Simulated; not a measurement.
An input for the program (LaAs):

The input input.yaml:

```yaml
crystal:
  lattice:
    - [0.0, 2.8550412916, 2.8550412916]
    - [2.8550412916, 0.0, 2.8550412916]
    - [2.8550412916, 2.8550412916, 0.0]
  atoms:
    - { symbol: La, position: [0.5, 0.5, 0.5] }
    - { symbol: As, position: [0.0, 0.0, 0.0] }
hamiltonian:
  xc: blyp
  pseudopotentials: { kind: nc, accuracy: lanthanide_3plus }
  dispersion: d4
kpoints:
  mp_grid: { grid: [8, 8, 8] }
scf:
  occupations: { method: fermi_dirac, width: 0.05 }
output:
  forces: true
  stress: true
relax:
  f_tol: 0.01
  max_steps: 40
  cell: { stress_tol: 0.05 }
```

Potentials or basis: PseudoDojo 3+ lanthanides.

Command:

```sh
$ dft run input.yaml --threads 1 --pin off --max-ram 2560MiB --backend cpu --events-out ev --progress --plain --runs-dir out
```

**Question.** What does the program do with it?

**Answer.** The run stopped without a result. It printed:

Output:

```text
Error: no pseudopotential record for La at <dir> Nothing was run.
  By this build's list the table `kind: nc`, `accuracy: lanthanide_3plus` of `hamiltonian.pseudopotentials` has no La in this build's library.
Fix: take La from another table that serves this run, or name a record of your own for La alone.
  `kind`, and `accuracy` or `source` (`level` with this project's own files alone, `core` of norm-conserving files with no table named), under `hamiltonian.pseudopotentials` apply to every element of the deck. For PBE this build's library has files of La, which may not all serve this run, under
    kind: nc       source: dft or spms, or accuracy: standard or stringent
    kind: paw      source: dft or jth, or accuracy: standard or stringent (the limits of `source: dft`: that key's Limitations)
  To change La alone, name a record of the deck's `kind` under `hamiltonian.pseudopotentials.paw`, as `La: <path>` (`python -m dft.pseudopotential add <file.upf> <file.paw>` makes one from a UPF file).
  `python` is the interpreter of the environment that holds the engine's wheel, or a checkout's `.venv/bin/python`.
```

Time and hardware: the BLYP+D4 cell relaxation behind this (2 atoms in its input) lasted 0.04 s of wall time on one thread of Arm Neoverse V1, with a peak memory of 0.064 GiB. The host was shared with other jobs. The program was a development build.
